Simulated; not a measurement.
A 4-atom cell of BaSrO2 (R-3m) from a materials database, relaxed with r2SCAN. The symmetry is R-3m (No. 166, trigonal); conventional cell a = 3.776 Å, c = 18.620 Å, 19.16 Å³ an atom. Ba has 6 O at 2.73 Å; Sr has 6 O at 2.62 Å; O has 3 Sr at 2.62 Å and 3 Ba at 2.73 Å.

The axes x, y and z are those of this cell:
```
Ba Sr O
1.0
     1.88791    1.08999    6.20670
    -1.88791    1.08999    6.20670
     0.00000   -2.17997    6.20670
Ba Sr O
1 1 2
Direct
  0.00000 0.00000 0.00000
  0.50000 0.50000 0.50000
  0.75518 0.75518 0.75518
  0.24482 0.24482 0.24482
```

Unstrained: PBE gives a direct gap of 2.646 eV at F. r2SCAN gives a direct gap of 3.031 eV at F. The HSE06 gap is direct at F: 4.000 eV. Meshes: PBE 8×8×8, r2SCAN 8×8×8, HSE06 6×6×6. Strains are changes of length per length, and xy shears are angles. After each strain the atoms were relaxed again with r2SCAN within the symmetry that the strain leaves, so tilts or polar shifts that break it weren't tested; points keep the names that they have in the unstrained zone. (Simulation; spin polarisation is off.)

Task: Estimate what uniaxial +5.6 % along y, other directions held does to the gap.

Result: PBE: the gap goes from 2.646 to 2.688 eV (+0.042 eV). r2SCAN: the gap goes from 3.031 to 3.073 eV (+0.042 eV). HSE06: the gap goes from 4.000 to 4.039 eV (+0.039 eV). The r2SCAN energy rises by 24.1 meV an atom.

Task: Estimate what isotropic -4.06 % on every length does to the gap.

Result: PBE: the gap goes from 2.646 to 2.255 eV (-0.391 eV). r2SCAN: the gap goes from 3.031 to 2.634 eV (-0.397 eV). HSE06: the gap goes from 4.000 to 3.609 eV (-0.391 eV). The r2SCAN energy rises by 85.6 meV an atom.

Task: For epitaxial +3.45 % in the xy plane, how far does the free direction move, and what happens to the gap?

Result: The normal strain at zero normal stress is -2.64 %, 0.77 of the in-plane strain with the sign turned. PBE: the gap goes from 2.646 to 2.689 eV (+0.043 eV). r2SCAN: the gap goes from 3.031 to 3.076 eV (+0.045 eV). HSE06: the gap goes from 4.000 to 4.038 eV (+0.038 eV).

Task: Apply xy shear, engineering strain (angle) +2.16 %. How far does the gap move, against the unstrained cell?

Result: PBE: the gap goes from 2.646 to 2.614 eV (-0.032 eV); it turns from direct (F) to indirect (F → F [(1/2, 0, 1/2)]); the F points, equivalent before, split by 16 meV, and the valence top lies at those like (1/2, 1/2, 0); the F points, equivalent before, split by 17 meV, and the conduction bottom lies at those like (1/2, 0, 1/2); least and direct gap lie within 0.04 eV, so its kind isn't settled. r2SCAN: the gap goes from 3.031 to 2.998 eV (-0.033 eV); it turns from direct (F) to indirect (F → F [(1/2, 0, 1/2)]); the F points, equivalent before, split by 19 meV, and the conduction bottom lies at those like (1/2, 0, 1/2); least and direct gap lie within 0.04 eV, so its kind isn't settled. HSE06: the gap goes from 4.000 to 3.971 eV (-0.029 eV); it turns from direct (F) to indirect (F → F [(1/2, 0, 1/2)]); the F points, equivalent before, split by 18 meV, and the conduction bottom lies at those like (1/2, 0, 1/2); least and direct gap lie within 0.04 eV, so its kind isn't settled. The r2SCAN energy rises by 1.2 meV an atom.

Spin-orbit coupling is left out.

Wall time of the runs with 4 atoms in the input: PBE single point (5 runs), 2.5 to 8 s each; r2SCAN single point (5 runs), 6.3 to 17 s each; HSE06 single point (5 runs), 2.9 to 5.4 min each. They ran on 4 threads of Intel Xeon at 2.7 GHz. Launch command: `dft run input.yaml --threads 4 --pin off --max-ram 4608MiB --backend cpu --events-out ev --progress --plain --runs-dir out`. Each time covers all that its run computed. The hosts were shared, and the program was a development build.
